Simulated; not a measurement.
Here is a calculation.

input.yaml

```yaml
crystal:
  lattice:
    - [3.54045614, 0.0, 0.0]
    - [0.0, 4.75547185, 0.0]
    - [0.0, 0.0, 8.39404235]
  atoms:
    - { symbol: Br, position: [0.5, 0.5, 0.33404214] }
    - { symbol: Br, position: [0.0, 0.0, 0.66595786] }
    - { symbol: Cr, position: [0.0, 0.5, 0.1212566], spin: 3.0 }
    - { symbol: Cr, position: [0.5, 0.0, 0.8787434], spin: 3.0 }
    - { symbol: S, position: [0.0, 0.0, 0.07049857] }
    - { symbol: S, position: [0.5, 0.5, 0.92950143] }
hamiltonian:
  xc: pbe
  pseudopotentials: { kind: paw }
  dispersion: d3bj
magnetization:
  spin_polarized: true
kpoints:
  mp_grid: { grid: [8, 6, 3] }
scf:
  occupations: { method: fermi_dirac, width: 0.05 }
output:
  forces: true
  stress: true
relax:
  f_tol: 0.01
  max_steps: 40
  cell: { stress_tol: 0.05 }
```

Potentials or basis: built-in PAW.

The run is started by

```bash
$ dft run input.yaml --threads 2 --pin off --max-ram 5632MiB --backend cpu --events-out ev --progress --plain --runs-dir out
```

Q: Estimate the space group after relaxing (to 0.05 Å).

A: Pmmn (No. 59).

Q: What does it give for the site moments?

A: Br +0.01; Cr +2.68; S -0.08 μB.

Q: What does it give for the relaxed cell?

A: a = 3.513 Å, b = 4.691 Å, c = 7.917 Å, α = 90.00°, β = 90.00°, γ = 90.00°.

Q: Predict the net moment.

A: 6.00 μB per cell.

The path:
| step | energy change (eV) | largest force (eV/Å) | volume (Å³) |
| --- | --- | --- | --- |
| 1 | 0.0000 | 0.1442 | 141.33 |
| 2 | -0.0456 | 0.0997 | 132.41 |
| 3 | -0.0572 | 0.0413 | 131.93 |
| 4 | -0.0603 | 0.0362 | 131.03 |
| 5 | -0.0609 | 0.0184 | 130.21 |
| 6 | -0.0610 | 0.0025 | 130.49 |
| 7 | -0.0610 | 0.0014 | 130.46 |
| 8 | -0.0595 | 0.0014 | 130.46 |

Caveat: the plane-wave basis is chosen anew once the cell has moved, so the energies of steps on either side of that aren't comparable; only a ferromagnetic start was run, and an antiferromagnetic order may lie lower in energy.

Run time: the PBE+D3(BJ) cell relaxation behind this (6 atoms in its input) needed 69 s on 2 threads of Intel Xeon Platinum 8488C (Sapphire Rapids), with a peak memory of 0.71 GiB. The host was shared, so the time is rough. The program was a development build.
